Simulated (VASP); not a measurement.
Input of a VASP 6.6.1 run:

File INCAR:

```
PREC     = Accurate       # precision mode
ENCUT    = 520            # plane-wave cutoff, eV
EDIFF    = 1E-7           # SCF threshold, eV
ISMEAR   = 0              # smearing method
SIGMA    = 0.05           # smearing width, eV
LREAL    = F              # projectors in reciprocal space
LASPH    = T              # aspherical terms in the spheres
NELM     = 150            # most SCF steps
ALGO     = Fast           # electronic algorithm
ISIF     = 2              # what is computed and relaxed
LWAVE    = F              # write WAVECAR
LCHARG   = F              # write CHGCAR
ISPIN    = 2              # spin polarisation
MAGMOM   = 5 0 0 0 0      # initial moments
LORBIT   = 11             # projections on sites
LMAXMIX  = 4              # l up to which the mixer works
LDAU     = T              # DFT+U
LDAUTYPE = 2            
LDAUL    = 2 -1 -1        # shell
LDAUU    = 3 0 0          # U, eV
LDAUJ    = 0 0 0        
LDAUPRINT= 1            
GGA      = PS             # functional
NBANDS   = 32             # bands
```

Contents of KPOINTS:

```
Automatic mesh
0
Gamma
  5 5 5
```

The input POSCAR:

```
FeBiO3
1.0
    2.7847132500      1.6077549500      2.2975622900
   -2.7847132500      1.6077549500      2.2975622900
    0.0000000000     -3.2155098900      2.2975622900
Fe Bi O
1 1 3
Direct
    0.5000000000      0.5000000000      0.5000000000
    0.0000000000      0.0000000000      0.0000000000
    0.0000000000      0.5000000000      0.5000000000
    0.5000000000      0.0000000000      0.5000000000
    0.5000000000      0.5000000000      0.0000000000
```

Potentials or basis: VASP PAW PBE potentials, release 64 (Fe, Bi_d, O).

Command:

```sh
$ cat potpaw_PBE.64/Fe/POTCAR potpaw_PBE.64/Bi_d/POTCAR potpaw_PBE.64/O/POTCAR > POTCAR
$ mpirun -np 1 vasp_std > vasp.out
```

Task: What does it give for the site moments?

Result: Fe +4.28; Bi +0.02; O +0.19 μB.

Task: What does it give for the pressure?

Result: -7.8 GPa.

Task: What does it give for the net moment?

Result: 5.00 μB per cell.

Stress tensor (GPa, compression positive):
```
-7.29  0.00  0.00
 0.00 -7.29  0.00
 0.00  0.00 -8.69
```

Caveat: the PAW data sets were made with another functional, which shifts forces and pressure a little; a cell with one magnetic atom can't hold antiferromagnetic order, which such compounds often take. The state reached can hang on the start; a lower one may exist.

Cost: the PBEsol+U single point behind this (5 atoms in its input) took 2.6 min of wall time on one MPI rank of Intel Xeon Platinum 8488C (Sapphire Rapids). The host was shared with other jobs.
